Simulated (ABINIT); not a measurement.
# YS: single point with PBEsol

Crystal: YS.

```
CELL_PARAMETERS angstrom
0.00000 2.72931 2.72931
2.72931 0.00000 2.72931
2.72931 2.72931 0.00000
ATOMIC_POSITIONS crystal
Y 0.50000 0.50000 0.50000
S 0.00000 0.00000 0.00000
```

The cell isn't the ideal one: cell relaxed.

```json
{"Program": "ABINIT 10.8.3 (patched build)", "Task": "single point", "Functional": "PBEsol", "Potentials or basis": "PseudoDojo NC SR PBEsol v0.4.1 standard", "Cutoff": "980 eV", "k mesh": "6 × 6 × 6", "Occupations": "fermi-dirac, width 0.05 eV", "Spin": "no spin polarisation"}
```

```
Pressure                                              : 0.0 GPa
Band gap on the k mesh                                : none (metal or under the smearing width)
Valence electrons inside the program's atomic spheres : Y 7.52; S 3.98
```

Levels at points of the mesh, in eV from the Fermi level:
```tsv
k point	band 7	band 8	band 9	band 10	band 11	band 12
(0.00, 0.00, 0.00)	-3.47	-3.47	-0.31	-0.31	-0.31	0.55
(0.50, 0.00, 0.00)	-5.39	-5.39	1.93	2.68	2.76	2.76
(0.50, 0.50, 0.00)	-4.18	-4.18	-2.51	1.83	3.19	3.83
```

It took 17 s on 1 thread of Arm Neoverse V1, with other jobs on the host, peak memory 0.07 GiB.
